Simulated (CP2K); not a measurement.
Crystal: SnSb (Stistaite).

```
CELL_PARAMETERS angstrom
4.35369 0.00000 0.00000
2.22345 3.74311 0.00000
2.22345 1.26539 3.52274
ATOMIC_POSITIONS crystal
Sb 0.50000 0.50000 0.50000
Sn 0.00000 0.00000 0.00000
```

```yaml
Program: CP2K 2026.2
Task: single point
Functional: PBE
Potentials_or_basis: POTENTIAL_UZH Sb GTH-PBE-q5, Sn GTH-PBE-q4; TZVP-MOLOPT-PBE-GTH basis
Density_cutoff: 6123 eV
k_mesh: 8 × 8 × 8
Occupations: fermi-dirac, width 0.05 eV
Spin: no spin polarisation
```

On this cell: pressure 2.8 GPa; largest force under 0.003 eV/Å; band gap on the k mesh none (metal or under the smearing width).

The same run follows on a disturbed copy (atoms moved at random, drawn with an rms of 0.05 Å):

```
Sb Sn
1.0
     4.35369    0.00000    0.00000
     2.22345    3.74311    0.00000
     2.22345    1.26539    3.52274
Sb Sn
1 1
Direct
  0.50380 0.50316 0.50482
  0.00639 0.99279 0.00745
```

Problem. What changes?

Solution. The energy (extrapolated to zero smearing) moves by +0.7 meV/atom; pressure 2.8 GPa; largest force 0.078 eV/Å; band gap on the k mesh none (metal or under the smearing width).

Forces on the atoms (eV/Å):
```
Sb  -0.012 -0.075  0.020
Sn   0.012  0.075 -0.020
```

Stress tensor (GPa, compression positive):
```
 2.50 -0.31 -0.23
-0.31  2.88 -0.12
-0.23 -0.12  2.97
```

Caveats: the basis of atomic orbitals isn't converged, which shifts pressures, moduli and gaps.

Timing: of two timed runs behind this (PBE single point; inputs of 2 atoms), the shorter took 23 s of wall time and the longer 25 s, on one thread of Arm Neoverse V1. Launch command: `OMP_NUM_THREADS=1 cp2k.psmp -i snsb_scf.inp -o snsb_scf.out`. The hosts were shared, so the times are rough.
